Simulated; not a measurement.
Geometry optimisation: input, command and trajectory.

```yaml
crystal:
  lattice:
    - [7.1409362326, -2.0326461479, -0.0636879918]
    - [7.1409362326, 2.0326461479, -0.0636879918]
    - [-0.9640138523, 0.0, 9.7911179205]
  atoms:
    - { symbol: Te, position: [0.0293794662, 0.0293794662, 0.2855146977] }
    - { symbol: Te, position: [0.9706205338, 0.9706205338, 0.7144853023] }
    - { symbol: Te, position: [0.7816527422, 0.7816527422, 0.3407136358] }
    - { symbol: Te, position: [0.2183472578, 0.2183472578, 0.6592863642] }
    - { symbol: Te, position: [0.3766068203, 0.3766068203, 0.0381014234] }
    - { symbol: Te, position: [0.6233931797, 0.6233931797, 0.9618985766] }
    - { symbol: As, position: [0.2004828047, 0.2004828047, 0.1415145464] }
    - { symbol: As, position: [0.7995171953, 0.7995171953, 0.8584854536] }
    - { symbol: As, position: [0.6154447449, 0.6154447449, 0.4478169754] }
    - { symbol: As, position: [0.3845552551, 0.3845552551, 0.5521830246] }
basis:
  ecutwfc: 420
kpoints:
  mp_grid: { grid: [10, 10, 4] }
hamiltonian:
  xc: pbesol
scf:
  occupations: { method: gaussian, width: 0.02 }
output:
  forces: true
  stress: true
  eigenvalues: true
relax:
  adjacent_minimum: "off"
  f_tol: 0.01
  max_steps: 30
  cell: { stress_tol: 0.1, fix: [volume] }
```

```bash
dft run input.yaml --threads 2 --pin off --max-ram 5120MiB --backend cpu --events-out ev --progress --plain --runs-dir out
```

The calculation used DFT PBEsol, scalar-relativistic, plane waves, PAW.

The volume is held at 1.03 times that of the relaxed cell.

Of 5 frames 4 are shown, positions in Å and forces in eV/Å; the SCF threshold varies from step to step. Steps run on the plane waves of an earlier cell, with a Pulay correction in the pressure. The basis is chosen afresh for the last frame, the zero of the energies, and at times for earlier ones too; energy and pressure can step there, also at an unchanged geometry. Where two frames share a geometry here, they differ by under 2 meV/atom and 0.3 GPa. The mark taken_back stands on steps that the optimiser undid.

```xyz
10
Lattice="7.1409 -2.0326 -0.0637 7.1409 2.0326 -0.0637 -0.9640 0.0000 9.7911" Properties=species:S:1:pos:R:3:forces:R:3 pbc="T T T" step=1 free_energy_over_end_meV_per_atom=2.46 pressure_GPa=-1.68
Te    0.1444    0.0000    2.7918    0.1613    0.0000    0.1073
Te   13.1735    0.0000    6.8720   -0.1613    0.0000   -0.1073
Te   10.8350    0.0000    3.2364   -0.1611    0.0000    0.0227
Te    2.4828    0.0000    6.4273    0.1611    0.0000   -0.0227
Te    5.3419    0.0000    0.3251   -0.1817    0.0000   -0.0940
Te    7.9759    0.0000    9.3387    0.1817    0.0000    0.0940
As    2.7268    0.0000    1.3600    0.0147    0.0000   -0.0584
As   10.5910    0.0000    8.3037   -0.0147    0.0000    0.0584
As    8.3580    0.0000    4.3062    0.0912    0.0000   -0.1612
As    4.9599    0.0000    5.3575   -0.0912    0.0000    0.1612
10
Lattice="7.1818 -2.0222 -0.0908 7.1818 2.0222 -0.0908 -1.0067 0.0000 9.7897" Properties=species:S:1:pos:R:3:forces:R:3 pbc="T T T" step=2 free_energy_over_end_meV_per_atom=2.58 pressure_GPa=0.01 taken_back
Te    0.2376    0.0000    2.8128   -0.2300    0.0000   -0.0821
Te   13.1191    0.0000    6.7953    0.2300    0.0000    0.0821
Te   10.8808    0.0000    3.1857    0.1515    0.0000   -0.0043
Te    2.4760    0.0000    6.4224   -0.1515    0.0000    0.0043
Te    5.3117    0.0000    0.2695    0.2337    0.0000    0.0872
Te    8.0451    0.0000    9.3386   -0.2337    0.0000   -0.0872
As    2.7639    0.0000    1.3577   -0.0072    0.0000   -0.0083
As   10.5929    0.0000    8.2505    0.0072    0.0000    0.0083
As    8.4610    0.0000    4.2664   -0.0243    0.0000    0.0331
As    4.8958    0.0000    5.3418    0.0243    0.0000   -0.0331
10
Lattice="7.1783 -2.0221 -0.0672 7.1783 2.0221 -0.0672 -0.9738 0.0000 9.7913" Properties=species:S:1:pos:R:3:forces:R:3 pbc="T T T" step=3 free_energy_over_end_meV_per_atom=0.08 pressure_GPa=-0.85
Te    0.1949    0.0000    2.7947    0.0121    0.0000    0.0198
Te   13.1879    0.0000    6.8622   -0.0121    0.0000   -0.0198
Te   10.8944    0.0000    3.2233   -0.0277    0.0000   -0.0072
Te    2.4884    0.0000    6.4336    0.0277    0.0000    0.0072
Te    5.3423    0.0000    0.3065   -0.0129    0.0000   -0.0079
Te    8.0404    0.0000    9.3504    0.0129    0.0000    0.0079
As    2.7560    0.0000    1.3573    0.0069    0.0000   -0.0090
As   10.6267    0.0000    8.2996   -0.0069    0.0000    0.0090
As    8.4437    0.0000    4.2832    0.0121    0.0000   -0.0364
As    4.9391    0.0000    5.3737   -0.0121    0.0000    0.0364
10
Lattice="7.1861 -2.0190 -0.0570 7.1861 2.0190 -0.0570 -0.9609 0.0000 9.7943" Properties=species:S:1:pos:R:3:forces:R:3 pbc="T T T" step=5 free_energy_over_end_meV_per_atom=0.00 pressure_GPa=-0.72
Te    0.2060    0.0000    2.8007   -0.0041    0.0000    0.0052
Te   13.2053    0.0000    6.8796    0.0041    0.0000   -0.0052
Te   10.9107    0.0000    3.2350   -0.0027    0.0000   -0.0069
Te    2.5005    0.0000    6.4453    0.0027    0.0000    0.0069
Te    5.3458    0.0000    0.3102    0.0076    0.0000    0.0016
Te    8.0655    0.0000    9.3702   -0.0076    0.0000   -0.0016
As    2.7632    0.0000    1.3605    0.0053    0.0000    0.0046
As   10.6480    0.0000    8.3198   -0.0053    0.0000   -0.0046
As    8.4656    0.0000    4.2938   -0.0049    0.0000   -0.0073
As    4.9457    0.0000    5.3865    0.0049    0.0000    0.0073
```

It took 2.7 min on 2 threads of AMD EPYC 9R45 96-Core Processor (Zen 5) (shared host), peak memory 2.2 GiB.